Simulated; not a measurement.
## SrH2O2: field gradients at two levels of theory

Cell: a computed structure from the Materials Project (it need not be an observed phase).

Space group Pnma (No. 62); a = 9.8384, b = 3.9130, c = 6.0106 Å.

| site | Wyckoff | site symmetry | x | y | z |
| --- | --- | --- | --- | --- | --- |
| Sr | 4c | .m. | 0.3405 | 0.7500 | 0.6024 |
| H5 | 4c | .m. | 0.0265 | 0.7500 | 0.3713 |
| H9 | 4c | .m. | 0.4079 | 0.2500 | 0.1849 |
| O13 | 4c | .m. | 0.6248 | 0.7500 | 0.1269 |
| O17 | 4c | .m. | 0.3937 | 0.2500 | 0.3457 |

One atom of each set is listed.

First run. Method: Kohn–Sham DFT, PBE, plane waves and PAW, scalar-relativistic, 420 eV cutoff, Γ-centred 2×5×4 k-points, Fermi–Dirac smearing 0.02 eV.

| site | V_zz (10²¹ V/m²) | η |
| --- | --- | --- |
| Sr | 2.08 | 0.33 |
| H5 | 4.48 | 0.01 |
| H9 | 3.81 | 0.07 |
| O13 | 13.08 | 0.08 |
| O17 | 11.13 | 0.03 |

Second run. The same atoms and settings, except that the functional is r2SCAN and the cutoff is 500 eV.

Problem. Given the first result, estimate the second.

Solution. 

| site | V_zz | η | change of V_zz |
| --- | --- | --- | --- |
| Sr | 2.16 | 0.33 | +0.08 |
| H5 | 4.41 | 0.01 | -0.07 |
| H9 | 3.73 | 0.07 | -0.08 |
| O13 | 13.70 | 0.05 | +0.62 |
| O17 | 11.63 | 0.02 | +0.50 |

The largest change of V_zz is on O13, from 13.08 to 13.70. In per cent, |V_zz| changes by +4 on Sr, -2 on H, +4 to +5 on O (all sites that start above 0.5).

Without spin–orbit coupling (the program notes it for Sr) the gradients can shift by some per cent, and by up to a factor of two, as the program warns.
For the first run: The largest force is 0.3 eV/Å, so the atoms aren't at the calculated equilibrium and relaxing them would move these values.

Time and hardware: of two timed runs behind this (inputs of 20 atoms), the shorter took 10 s of wall time and the longer 23 s, on one thread of AMD EPYC 9R45 (Zen 5). Launch command: `dft run input.yaml --threads 1 --pin off --max-ram 2560MiB --backend cpu --events-out ev --progress --plain --runs-dir out`. The hosts were shared with other jobs. The program was a development build.
